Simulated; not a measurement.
Runs of the program on MgTe. It takes space group Fm-3m (No. 225, cubic). Conventional cell: a = 5.945 Å, b = 5.945 Å, c = 5.945 Å, α = 90.00°, β = 90.00°, γ = 90.00°. Te (site symmetry m-3m) has 6 Mg at 2.97 Å as nearest neighbours. Mg (site symmetry m-3m) is surrounded by 6 Te at 2.97 Å. The cell comes from a database or a generator and needn't be the stable form of this composition.

```csv
task,level,spin,cell,cutoff (eV),points for each segment of the path,gap on the mesh (eV),pressure (GPa),relaxed volume (Å³/atom)
band structure,r2SCANh,off,as given,500,4,(c),0.3,-
band structure,r2SCAN0,off,as given,500,4,2.12,-0.1,-
single point,HSE06,"SOC, no magnetisation",as given,420,-,0.77,0.1,-
band structure,HSE03,off,as given,420,4,0.91,0.2,-
relaxation of cell and atoms,HSE06,off,relaxed,420,-,(a),0.0,26.30
relaxation of cell and atoms,HF,off,relaxed,420,-,6.21,0.0,28.22
relaxation of cell and atoms,HSEsol,off,relaxed,420,-,1.08,0.0,25.77
band structure,HSEsol,off,as given,420,4,1.06,(b),-
```

Alike in all rows: potentials or basis built-in PAW; k mesh 4 × 4 × 4; smearing fermi-dirac 0.05 eV; the mesh is coarse, so values aren't converged.

Q: Estimate the missing entries.

A: (a) 1.07; (b) -1.0; (c) 1.43.

Caveats: all runs use coarse meshes; the PAW data sets come from PBE, with cores solved anew for the run's functional, which leaves a small shift of forces and pressure; spin-orbit coupling is left out, which moves the levels of the heavy elements (some runs); the thresholds are loose for stress (some runs); the plane-wave basis is chosen anew once the cell has moved, so the energies of steps on either side of that aren't comparable (some runs).

A k mesh can miss the band edges, and rows without SOC leave out spin-orbit coupling on Te.

Cost: 8 timed runs behind this (inputs of 2 atoms) took 17 to 87 s of wall time each (median 56 s), on 2 threads of Arm Neoverse V1 or Arm Neoverse V2. Of these: HSE06 cell relaxation, 17 s; HSEsol cell relaxation, 28 s; HSE06 single point with spin-orbit coupling, 45 s; HSE03 band structure, 67 s; r2SCANh band structure, 85 s; HSEsol band structure, 87 s. This isn't a like-for-like benchmark. The hosts were shared, so the times are rough. The program was a development build.
